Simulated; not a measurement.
GeBr₂ (P4_2/mnm) from a database of computed structures, relaxed with r2SCAN+rVV10, was run in a PAW code under altered settings. All numbers are computed, without spin polarisation but where a row says otherwise.

```
Ge Br
1.0
     6.63856    0.00000    0.00000
     0.00000    6.63856    0.00000
     0.00000    0.00000    4.06504
Ge Br
2 4
Direct
  0.00000 0.00000 0.00000
  0.50000 0.50000 0.50000
  0.29672 0.29672 0.00000
  0.70328 0.70328 0.00000
  0.20328 0.79672 0.50000
  0.79672 0.20328 0.50000
```

The base run's other keys:
```yaml
kpoints:
  mp_grid: { grid: [2, 2, 4] }
hamiltonian:
  xc: hse06
scf:
  occupations: { method: fixed }
  n_extra_bands: 5
```

It takes 14 iterations with 3469 plane waves at 420 eV and 9 k points, and leaves a mean stress of +1.14 GPa. The gap over this mesh is 1.962 eV. It ran on 4 threads of AMD EPYC (Zen 3), with other jobs on the host.

Outcomes, with energy and stress as changes against the base:
```csv
setting,outcome,ΔF (meV/atom),Δ mean stress (GPa),gap on the mesh (eV),iterations,wall time
hamiltonian.xc: hf,converged,–,+4.9,7.273,25,68 s
basis.ecutwfc: 900,cut off,–,–,–,13,2.7 min
```
A dash marks a value that wasn't obtained or can't be compared. «Cut off» means the job's short time limit, which needn't be the setting's fault. Stress is positive in compression. The base took 47 s. The base's mesh is coarse for a hybrid, so its own values aren't converged.

- hamiltonian.xc: hf. The mean stress moves by +4.9 GPa and the gap on the mesh by +5.311 eV (to 7.273). It's another functional on the same cell, so totals aren't comparable.
- basis.ecutwfc: 900. It was cut off at its time limit, after 13 iterations (the base needs 14).

The runs are scalar-relativistic, without spin-orbit coupling.

The stress of a hybrid is loosely converged in these runs.

The meshes of the hybrids are coarse, so their gaps aren't converged to the digits shown.
